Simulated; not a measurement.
TaSeS:

```
Ta Se S
1.0
     3.43333    0.00000    0.00000
    -1.71666    2.97335    0.00000
     0.00000    0.00000    6.39995
Ta Se S
1 1 1
Direct
  0.00000 0.00000 0.01060
  0.66667 0.33333 0.74391
  0.33333 0.66667 0.24549
```

The cell comes from a database or a generator and needn't be the stable form of this composition.

Base run:

```yaml
Program: an electronic-structure code
Functional: PBEsol
Potentials_or_basis: built-in PAW
Cutoff: "420 eV (not typed: the program's choice for these potentials)"
k_mesh: 9 × 9 × 4
Occupations: fermi-dirac, width 0.05 eV
Spin: no spin polarisation
Hubbard_terms: Ta d U = 4 eV
```

Its results: band gap on the k mesh none (metal or under the smearing width); pressure -2.6 GPa; largest force 0.361 eV/Å.

Q: The run is repeated on the same cell with these changes: hubbard terms from Ta d U = 4 eV to Ta d U = 1 eV. What comes out?

A: Band gap on the k mesh none (metal or under the smearing width); pressure -4.0 GPa; largest force 0.409 eV/Å.

Caveats: spin-orbit coupling is left out, which moves the levels of the heavy elements; this functional lacks dispersion, which binds the layers, so the pressure and a relaxed spacing across them are unreliable; U without spin polarisation on a metal has little footing; the PAW data sets come from PBE, with cores solved anew for the run's functional, which leaves a small shift of forces and pressure.

Timing: of two timed runs behind this (PBEsol+U band structure; inputs of 3 atoms), the shorter took 23 s of wall time and the longer 29 s, on 2 threads of Intel Xeon at 2.5 GHz (Skylake/Cascade Lake). Launch command: `dft run input.yaml --threads 2 --pin off --max-ram 5632MiB --backend cpu --events-out ev --progress --plain --runs-dir out`. The hosts were shared with other jobs. The program was a development build.
